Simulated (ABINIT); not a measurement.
The system is CuO.

```
Cu O
1.0
     2.87950    0.00000    0.00000
     0.03907    2.87928    0.00000
     0.01750    0.01724    5.17634
Cu O
2 2
Direct
  0.00000 0.50000 0.00000
  0.50000 0.00000 0.50000
  0.99842 0.00167 0.74989
  0.00158 0.99833 0.25011
```

The cell comes from a database or a generator and needn't be the stable form of this composition.

| Item | Value |
| --- | --- |
| Program | ABINIT 10.8.3 (patched build) |
| Task | single point |
| Functional | PBE |
| Potentials or basis | JTH PAW PBE v2.0 |
| Cutoff | 707 eV |
| k mesh | 9 × 9 × 5 |
| Occupations | fermi-dirac, width 0.05 eV |
| Spin | no spin polarisation |

On this cell: pressure 5.7 GPa; largest force 0.012 eV/Å; band gap on the k mesh none (metal or under the smearing width).

The same run follows on a disturbed copy (atoms moved at random, drawn with an rms of 0.05 Å):

```
Cu O
1.0
     2.87950    0.00000    0.00000
     0.03907    2.87928    0.00000
     0.01750    0.01724    5.17634
Cu O
2 2
Direct
  0.98699 0.50655 0.99987
  0.48639 0.00099 0.50254
  0.99593 0.99062 0.74703
  0.00004 0.99172 0.25001
```

Task: What changes?

Result: The energy (extrapolated to zero smearing) moves by +8.0 meV/atom; pressure 6.0 GPa; largest force 0.688 eV/Å; band gap on the k mesh none (metal or under the smearing width).

Forces on the atoms (eV/Å):
```
Cu   0.116 -0.678 -0.013
Cu   0.542 -0.110 -0.326
O   -0.340  0.413  0.294
O   -0.319  0.375  0.046
```

Stress tensor (GPa, compression positive):
```
 6.76  0.08 -0.10
 0.08  6.13 -0.24
-0.10 -0.24  5.07
```

Caveats: the run has no spin polarisation; semilocal functionals often make such compounds metallic where correlation or magnetic order opens a gap, which also shifts bond lengths.

Time and hardware: two timed runs behind this (PBE single point; inputs of 4 atoms) needed 2.2 min of wall time each, on 4 MPI ranks of Arm Neoverse V2. Launch command: `mpirun --bind-to none -np 4 abinit run.abi > log 2>&1`. The hosts were shared, so the times are rough.
